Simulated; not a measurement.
The calculation used DFT PBE, scalar-relativistic, plane waves, PAW. Settings: cutoff 420 eV, Γ-centred meshes spaced at most about 0.3 Å⁻¹, and about 0.25 Å⁻¹ or finer for metals (2π included), Gaussian smearing. No spin polarisation.

Each guess is relaxed in cell and atoms at zero pressure, on a coarse mesh first where it starts far from rest and then on a converged one. The steps can't lower the symmetry of the start, but it can rise. Energies are static (0 K, no zero-point motion).

This guess for LiC isn't its lowest structure:

```xyz
8
Lattice="6.2318 0.0000 0.0000 0.0000 2.8837 0.0000 0.0000 0.0000 3.6204" Properties=species:S:1:pos:R:3 pbc="T T T"
Li    0.3521    2.1627    3.0771
Li    2.7638    0.7209    1.2669
Li    3.4680    2.1627    2.3534
Li    5.8797    0.7209    0.5432
C     0.9614    0.7209    1.9231
C     2.1545    2.1627    0.1129
C     4.0774    0.7209    3.5075
C     5.2704    2.1627    1.6973
```

Task: Where does the relaxation end?

Result: Pnma at 8.1 Å³/atom → Pnma (FeB type) at 8.5 Å³/atom. Conventional cell: a = 6.190 Å, b = 2.563 Å, c = 4.299 Å. Li is surrounded by 7 C at 2.17–2.47 Å and 8 Li at 2.56–2.70 Å; C has 2 C at 1.45 Å and 7 Li at 2.17–2.47 Å.

```
Li C
1.0
     6.18961    0.00000    0.00000
     0.00000    2.56280    0.00000
     0.00000    0.00000    4.29852
Li C
4 4
Direct
  0.16762 0.75000 0.89432
  0.33238 0.25000 0.39432
  0.66762 0.75000 0.60568
  0.83238 0.25000 0.10568
  0.98901 0.25000 0.57706
  0.51099 0.75000 0.07706
  0.48901 0.25000 0.92294
  0.01099 0.75000 0.42294
```

Task: Compare it with the lowest LiC structure at this level.

Result: It lies 122 meV/atom above the lowest of the 3 forms computed, a structure that the Crystallography Open Database (COD) lists. Space group Immm (No. 71), orthorhombic, a = 3.629 Å, b = 4.830 Å, c = 5.370 Å. Li is surrounded by 2 C at 2.20 Å, 4 C at 2.38 Å and 1 Li at 2.56 Å; C is surrounded by 1 C at 1.26 Å, 2 Li at 2.20 Å and 4 Li at 2.38 Å. That form has 11.8 Å³/atom and a gap of 3.31 eV on its mesh; the guess's end has none. Counting C atoms around Li (those within 1.25 times the shortest such distance or 1.15 times the sum of covalent radii), the guess's end has Li 7 and the lowest form has Li 6. The guess's end holds C–C chains (shortest 1.45 Å); the lowest form holds C–C pairs (shortest 1.26 Å).

Kohn–Sham gaps at this level usually fall short of measured ones. Some types were kept out of the candidates beforehand, so the set may lack a known form.
